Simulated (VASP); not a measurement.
# K2S in VASP: reference runs

Aim: a first look at K2S with PBE, on the cell as given.

All numbers are computed with VASP 6.6.1; they aren't measurements. Logs are shortened: lines on timing, memory, paths and dates and some standing lists are left out, and cuts for length are marked.

### 1 The cell of the first run

The cell holds a slab with vacuum, 9 atoms: a = 5.226 Å, b = 5.226 Å, c = 24.239 Å, α = 90.00°, β = 90.00°, γ = 90.00°.

### 2 Single point, PBE (the (1 0 0) slab of K2S, cut from the database cell, not relaxed)

File INCAR:

```
PREC     = Accurate       # precision mode
ENCUT    = 520            # plane-wave cutoff, eV
EDIFF    = 1E-7           # SCF threshold, eV
ISMEAR   = -1             # smearing method
SIGMA    = 0.05           # smearing width, eV
LREAL    = False          # projectors in reciprocal space
LASPH    = True           # aspherical terms in the spheres
NELM     = 100            # most SCF steps
ALGO     = Normal         # electronic algorithm
ISIF     = 2              # what is computed and relaxed
LWAVE    = False          # write WAVECAR
LCHARG   = False          # write CHGCAR
LDIPOL   = True         
IDIPOL   = 3            
DIPOL    = 0.5 0.5 0.487
GGA      = PE             # functional
NBANDS   = 46             # bands
```

File KPOINTS:

```
Automatic mesh
0
Gamma
  5 5 1
```

File POSCAR:

```
K2S
1.0
    5.2262262197      0.0000000000      0.0000000000
    0.0000000000      5.2262262197      0.0000000000
    0.0000000000      0.0000000000     24.2387500000
K S
6 3
Direct
    0.5000000000      0.0000000000      0.3094218968
    0.0000000000      0.5000000000      0.3094218968
    0.0000000000      0.5000000000      0.4618843794
    0.5000000000      0.0000000000      0.4618843794
    0.5000000000      0.0000000000      0.6143468619
    0.0000000000      0.5000000000      0.6143468619
    0.5000000000      0.5000000000      0.3856531381
    0.0000000000      0.0000000000      0.5381156206
    0.5000000000      0.5000000000      0.6905781032
```

Potentials or basis: VASP PAW PBE potentials, release 64 (K_sv, S).

Run with:

```
$ cat potpaw_PBE.64/K_sv/POTCAR potpaw_PBE.64/S/POTCAR > POTCAR
$ mpirun -np 1 vasp_std > vasp.out
```

OUTCAR:

```text
PREC = Accurate
   ENCUT = 520
   EDIFF = 1E-7
   ISMEAR = -1
   LREAL = False
   LASPH = True
   NELM = 100
   ISIF = 2
   GGA = PE

 ion  position               nearest neighbor table
   1  0.500  0.000  0.309-   7 3.20   7 3.20   2 3.70   2 3.70   2 3.70   2 3.70   4 3.70
   2  0.000  0.500  0.309-   7 3.20   7 3.20   1 3.70   1 3.70   1 3.70   1 3.70   3 3.70
   3  0.000  0.500  0.462-   8 3.20   8 3.20   7 3.20   7 3.20   6 3.70   4 3.70   4 3.70   4 3.70
                             4 3.70   2 3.70
   4  0.500  0.000  0.462-   8 3.20   8 3.20   7 3.20   7 3.20   5 3.70   3 3.70   3 3.70   3 3.70
                             3 3.70   1 3.70
   5  0.500  0.000  0.614-   9 3.20   9 3.20   8 3.20   8 3.20   4 3.70   6 3.70   6 3.70   6 3.70
                             6 3.70
   6  0.000  0.500  0.614-   9 3.20   9 3.20   8 3.20   8 3.20   3 3.70   5 3.70   5 3.70   5 3.70
                             5 3.70
   7  0.500  0.500  0.386-   1 3.20   2 3.20   1 3.20   2 3.20   3 3.20   4 3.20   4 3.20   3 3.20

   8  0.000  0.000  0.538-   3 3.20   4 3.20   3 3.20   4 3.20   5 3.20   6 3.20   6 3.20   5 3.20

   9  0.500  0.500  0.691-   5 3.20   6 3.20   5 3.20   6 3.20

  LATTYP: Found a simple tetragonal cell.
 ALAT       =     5.2262262197
 C/A-ratio  =     4.6379067765

  Lattice vectors:

 A1 = (   5.2262262197,   0.0000000000,   0.0000000000)
 A2 = (   0.0000000000,   5.2262262197,   0.0000000000)
 A3 = (   0.0000000000,   0.0000000000,  24.2387500000)

Analysis of symmetry for initial positions (statically):
=====================================================================
 Subroutine PRICEL returns:
 Original cell was already a primitive cell.

 Routine SETGRP: Setting up the symmetry group for a
 simple tetragonal supercell.

 Subroutine GETGRP returns: Found  8 space group operations
 (whereof  8 operations were pure point group operations)
 out of a pool of 16 trial point group operations.

The static configuration has the point symmetry C_4v.

Analysis of symmetry for dynamics (positions and initial velocities):
=====================================================================
 Subroutine PRICEL returns:
 Original cell was already a primitive cell.

 Routine SETGRP: Setting up the symmetry group for a
 simple tetragonal supercell.

 Subroutine GETGRP returns: Found  8 space group operations
 (whereof  8 operations were pure point group operations)
 out of a pool of 16 trial point group operations.

The dynamic configuration has the point symmetry C_4v.

[... 106 lines left out ...]
   EMIN   =  10.00;   EMAX   =-10.00  energy-range for DOS
   EFERMI =   0.00;   METHOD = LEGACY
   ISMEAR =    -1;   SIGMA  =   0.05  broadening in eV -4-tet -1-fermi 0-gaus
   EFERMI_NEDOS =   21; number of points for ismear=-14 and -15
   IALGO  =     38    algorithm
   IMIX   =      4    mixing-type and parameters
     AMIX     =   0.40;   BMIX     =  1.00
     AMIX_MAG =   1.60;   BMIX_MAG =  1.00
  volume/ion in A,a.u.               =      73.56       496.41
  Fermi-wavevector in a.u.,A,eV,Ry     =   0.781430  1.476689  8.308166  0.610633
  Thomas-Fermi vector in A             =   1.884946
   LORBIT       =      0    0 simple, 1 ext, 2 COOP (PROOUT), +10 PAW based schemes
   GGA     = PE    functional components
   LHFCALC =     F    Hartree Fock is set to
   AEXX    =    0.0000 exact exchange contribution
   IVDW    =     0    specifies the selected vdW correction
   LEPSILON=     F    determine dielectric tensor
   LRPA    =     F    only Hartree local field effects (RPA)
 non-spin polarized calculation
  energy-cutoff  :      520.00
  volume of cell :      662.04
 maximum number of plane-waves:     17845
 NGX is ok and might be reduce to    40
   NGX = 19   NGY = 19   NGZ = 91

 number of electron      71.9999998 magnetization

 dipolmoment           0.000000      0.000000      0.629561 electrons x Angstroem

 Free energy of the ion-electron system (eV)
  ---------------------------------------------------
  ext. energy  EPLUGINS =         0.00000000
  ---------------------------------------------------
  free energy    TOTEN  =       -24.44421977 eV

  energy without entropy =      -24.34028887  energy(sigma->0) =      -24.39225432

 E-fermi :  -2.0256     XC(G=0):  -4.0850

 val. band max:       -2.0308292387   @ k =   0.2000   0.0000   0.0000
 cond. band min:      -2.0211696750   @ k =   0.4000   0.0000   0.0000
 fundamental gap:      0.0096595638
 Fermi energy:        -2.0255550406

 k-point     1 :       0.0000    0.0000    0.0000
  band No.  band energies     occupation
      1     -34.1243      2.00000
      2     -34.0691      2.00000
      3     -32.6645      2.00000
      4     -32.6085      2.00000
      5     -31.6483      2.00000
      6     -31.5922      2.00000
[... 283 lines left out ...]
     45       2.0553      0.00000
     46       2.4121      0.00000

------------------------ aborting loop because EDIFF is reached ----------------------------------------

 vacuum level on the upper side and lower side of the slab       (xc-potential included)         1.894        -2.276

  FORCE on cell =-STRESS in cart. coord.  units (eV):
  Direction    XX          YY          ZZ          XY          YZ          ZX
  --------------------------------------------------------------------------------------
  -------------------------------------------------------------------------------------
  Total        2.0742064      2.0742064     -0.7137762      0.0000000      0.0000000     -0.0000000
  in kB        5.0196788      5.0196788     -1.7273727      0.0000000      0.0000000     -0.0000000
  external PRESSURE =       2.7706616 kB  Pullay stress =       0.0000000 kB

 VOLUME and BASIS-vectors are now :
 -----------------------------------------------------------------------------
  energy-cutoff  :      520.00
  volume of cell :      662.04
      direct lattice vectors                 reciprocal lattice vectors
     5.226226220  0.000000000  0.000000000     0.191342655  0.000000000  0.000000000
     0.000000000  5.226226220  0.000000000     0.000000000  0.191342655  0.000000000
     0.000000000  0.000000000 24.238750000     0.000000000  0.000000000  0.041256253

 POSITION                                       TOTAL-FORCE (eV/Angst)
 -----------------------------------------------------------------------------------
      2.61311      0.00000      7.50000         0.000000      0.000000      0.103563
      0.00000      2.61311      7.50000         0.000000      0.000000      0.103563
      0.00000      2.61311     11.19550         0.000000     -0.000000      0.280681
      2.61311      0.00000     11.19550         0.000000     -0.000000      0.280681
      2.61311      0.00000     14.89100        -0.000000      0.000000      0.583491
      0.00000      2.61311     14.89100         0.000000     -0.000000      0.583491
      2.61311      2.61311      9.34775         0.000000     -0.000000     -0.601700
      0.00000      0.00000     13.04325         0.000000     -0.000000     -0.547959
      2.61311      2.61311     16.73875         0.000000      0.000000     -0.785809
 -----------------------------------------------------------------------------------
    total drift:                                0.000000      0.000000     -0.000404

  FREE ENERGIE OF THE ION-ELECTRON SYSTEM (eV)
  ---------------------------------------------------
  free  energy   TOTEN  =       -24.4442197717 eV

  energy  without entropy=      -24.3402888692  energy(sigma->0) =      -24.39225432

 vacuum level on the upper side and lower side of the slab         4.634         0.371
```

OSZICAR:

```text
N       E                     dE             d eps       ncg     rms          rms(c)
DAV:   1     0.581391860491E+03    0.58139E+03   -0.29616E+04   616   0.122E+03
DAV:   2     0.350123902448E+02   -0.54638E+03   -0.53410E+03   674   0.330E+02
DAV:   3    -0.287904411072E+02   -0.63803E+02   -0.63622E+02   728   0.882E+01
[... 25 lines left out ...]
DAV:  29    -0.244442181136E+02   -0.12651E-05   -0.43624E-08   464   0.563E-04    0.519E-04
DAV:  30    -0.244442191150E+02   -0.10014E-05   -0.22615E-08   434   0.342E-04    0.477E-04
DAV:  31    -0.244442195597E+02   -0.44470E-06   -0.10643E-08   440   0.242E-04    0.287E-04
DAV:  32    -0.244442196807E+02   -0.12106E-06   -0.15661E-09   426   0.178E-04    0.162E-04
DAV:  33    -0.244442197717E+02   -0.90949E-07   -0.62821E-09   412   0.254E-04
   1 F= -.24444220E+02 E0= -.24392254E+02  d E =-.103931E+00
```

Wall time 7.4 min (1 thread of Intel Xeon Platinum 8259CL at 2.50GHz (Skylake/Cascade Lake), shared host); peak memory 0.63 GiB.

Results:

```yaml
Free_energy: -24.4442 eV
Largest_force: 0.786 eV/Å
Band_gap_on_the_k_mesh: none (metal or under the smearing width)
```

Forces in eV/Å, atoms in the order of the input:
```
K    0.000  0.000  0.104
K    0.000  0.000  0.104
K    0.000  0.000  0.281
K    0.000  0.000  0.281
K    0.000  0.000  0.583
K    0.000  0.000  0.583
S    0.000  0.000 -0.602
S    0.000  0.000 -0.548
S    0.000  0.000 -0.786
```

Levels at points of the mesh, in eV from the Fermi level:
```csv
k point,band 34,band 35,band 36,band 37,band 38,band 39
"(0.00, 0.00, 0.00)",-0.86,-0.35,-0.01,-0.01,0.86,2.00
```
